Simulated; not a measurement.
The system is WSeS, a slab with vacuum.

```xyz
6
Lattice="3.2478 0.0000 0.0000 -1.6239 2.8127 0.0000 0.0000 0.0000 22.7734" Properties=species:S:1:pos:R:3 pbc="T T T"
W     0.0000    1.8751   10.2781
W     0.0000    0.0000    3.4285
Se    0.0000    0.0000    8.5902
Se    0.0000    0.0000   11.9647
S     0.0000    1.8751    4.9669
S     0.0000    1.8751    1.8912
```

Base run:

- Program: an electronic-structure code
- Functional: PBEsol
- Potentials or basis: built-in PAW
- Cutoff: 420 eV
- Density cutoff: 1680 eV
- k mesh: 9 × 9 × 2
- Occupations: fermi-dirac, width 0.05 eV
- Spin: no spin polarisation
- Hubbard terms: W d U = 2 eV

Its results: band gap on the k mesh 0.69 eV, direct; largest force 0.110 eV/Å.

Question: The run is repeated on the same cell with these changes: hubbard terms from W d U = 2 eV to W d U = 6 eV. What comes out?

Answer: Band gap on the k mesh 0.27 eV, direct; largest force 0.110 eV/Å.

Caveats: spin-orbit coupling is left out, which moves the levels of the heavy elements; the PAW data sets come from PBE, with cores solved anew for the run's functional, which leaves a small shift of forces and pressure.

Not every run made on this cell is shown here.

Of two timed runs behind this (PBEsol+U band structure; inputs of 6 atoms), the shorter took 22 s of wall time and the longer 24 s, on 2 threads of Intel Xeon 6975P-C (Granite Rapids). The hosts were shared with other jobs. The program was a development build.
